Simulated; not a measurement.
Relaxed structure of CO on the (111) surface of Ag, one molecule per 28.7 Å² (the molecule's atoms stand last):

```xyz
14
Lattice="5.7607 0.0000 0.0000 -2.8803 4.9889 0.0000 0.0000 0.0000 22.9701" Properties=species:S:1:pos:R:3 pbc="T T T"
Ag    1.4402    0.8315    8.0000
Ag    0.0000    3.3259    8.0000
Ag    4.3205    0.8315    8.0000
Ag    2.8803    3.3259    8.0000
Ag    2.8806    1.6474   10.3495
Ag    1.4277    4.1648   10.3475
Ag   -0.0002    1.6629   10.3383
Ag   -1.4259    4.1655   10.3507
Ag   -1.4392    2.4940   12.6563
Ag    0.0007    0.0021   12.6548
Ag    1.4379    2.4924   12.6549
Ag    2.8793    0.0003   12.7269
C     3.0081   -0.0068   14.8503
O     3.1741   -0.0174   15.9829
```

Computed with DFT PBE+D3(BJ), scalar-relativistic, plane waves, PAW. Cutoff 420 eV; k points 4×4×1 on the computed 14-atom cell (Γ-centred); Gaussian smearing, width 0.10 eV; no spin polarisation. The cell repeats along c with a dipole correction in the vacuum.

The slab and the molecular layer are also computed alone at these places.

Task: How does the adsorption energy per molecule split into interaction and deformation?

Result: E_ads = -0.383 eV: interaction of the rigid parts -0.406 eV, deformation of the slab +0.022 eV, deformation of the molecule with its lateral interactions +0.001 eV.

Task: How much charge moves across the plane at z = 13.79 Å, midway between slab and molecule?

Result: About 0.02 electrons a cell move up to the molecule; half the integral of |Δρ| is 0.24 e.

Task: How does the density difference (whole less rigid parts, positive where electrons gather), summed over the plane, run along c?

Result: (z (Å), Δρ (e/Å)): (6.03, 0.003), (6.17, 0.003), (6.32, 0.003), (6.60, 0.000), (6.75, -0.002), (6.89, -0.004), (7.03, -0.007), (7.32, -0.007), (7.47, -0.005), (7.61, -0.004), (7.75, -0.005), (8.04, -0.006), (8.18, -0.007), (8.33, -0.009), (8.47, -0.011), (8.76, -0.006), (8.90, 0.001), (9.04, 0.006), (9.19, 0.009), (9.48, 0.004), (9.62, -0.001), (9.76, -0.003), (9.91, -0.001), (10.19, 0.015), (10.34, 0.021), (10.48, 0.017), (10.62, 0.005), (10.91, -0.004), (11.05, 0.009), (11.20, 0.028), (11.34, 0.045), (11.63, 0.046), (11.77, 0.023), (11.92, -0.015), (12.06, -0.058), (12.35, -0.051), (12.49, 0.007), (12.63, 0.048), (12.78, 0.049), (13.06, -0.008), (13.21, -0.059), (13.35, -0.098), (13.49, -0.092), (13.78, 0.016), (13.93, 0.059), (14.07, 0.073), (14.21, 0.054), (14.50, -0.036), (14.64, -0.037), (14.79, 0.006), (14.93, 0.039), (15.22, 0.006), (15.36, -0.019), (15.50, -0.040), (15.65, -0.051), (15.94, 0.018), (16.08, 0.039), (16.22, 0.022), (16.37, 0.005), (16.65, -0.001), (16.80, -0.001), (16.94, -0.001), (17.08, -0.001), (17.37, -0.001), (17.51, 0.000), (17.66, 0.000), (17.80, 0.000), (18.09, 0.000), (18.23, 0.000), (18.38, 0.000)

Wall-clock times, where recorded: PBE+D3(BJ) cell relaxation, 3.1 s on 4 threads; PBE+D3(BJ) single point (3 runs, 2 to 14 atoms), 2.5 to 22 s each on 4 threads; PBE+D3(BJ) relaxation (4 runs, 2 to 14 atoms), 25 s to 9.8 min each on 1 to 4 threads. They ran on Arm Neoverse V1 or Intel Xeon Platinum 8259CL (Skylake/Cascade Lake), where recorded. Launch command of the longest: `dft run input.yaml --threads 4 --pin off --max-ram 10240MiB --backend cpu --events-out ev --progress --plain --runs-dir out`. The times give a sense of scale, and aren't a controlled comparison. Some hosts were shared, and the program was a development build.
